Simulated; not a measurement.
SiO2: the effect of functional

The system is SiO2.

```
CELL_PARAMETERS angstrom
4.23317 0.00000 0.00000
0.00000 4.23317 0.00000
0.00000 0.00000 2.69349
ATOMIC_POSITIONS crystal
Si 0.00000 0.00000 0.00000
Si 0.50000 0.50000 0.50000
O 0.80684 0.19316 0.50000
O 0.30684 0.30684 0.00000
O 0.19316 0.80684 0.50000
O 0.69316 0.69316 0.00000
```

The cell comes from a database or a generator and needn't be the stable form of this composition.

Alike in all runs:

* Program: an electronic-structure code
* Task: band structure
* Potentials or basis: all-electron LAPW, scalar-relativistic
* Basis error allowed: 0.002 eV/atom
* k mesh: 6 × 6 × 10
* Occupations: fermi-dirac, width 0.05 eV
* Spin: no spin polarisation

```csv
functional,cutoff,gap on the mesh (eV),pressure (GPa),largest force (eV/Å)
PBEsol,412 eV (chosen from the basis error),?,?,?
LDA,413 eV (chosen from the basis error),5.02,-13.9,0.14
r2SCAN,412 eV (chosen from the basis error),5.98,-9.6,0.12
```

Problem. What does the run with functional PBEsol give?

Solution. gap on the mesh 5.00 eV; pressure -6.7 GPa; largest force 0.05 eV/Å.

Runs at the PBE level aren't shown here.

Wall time of the runs with 6 atoms in the input: LDA band structure, 14 s; r2SCAN band structure, 15 s; PBEsol band structure, 18 s. They ran on 4 threads of AMD EPYC 7R43 (Zen 3). The times give a sense of scale, and aren't a controlled comparison. The hosts were shared with other jobs. The program was a development build.
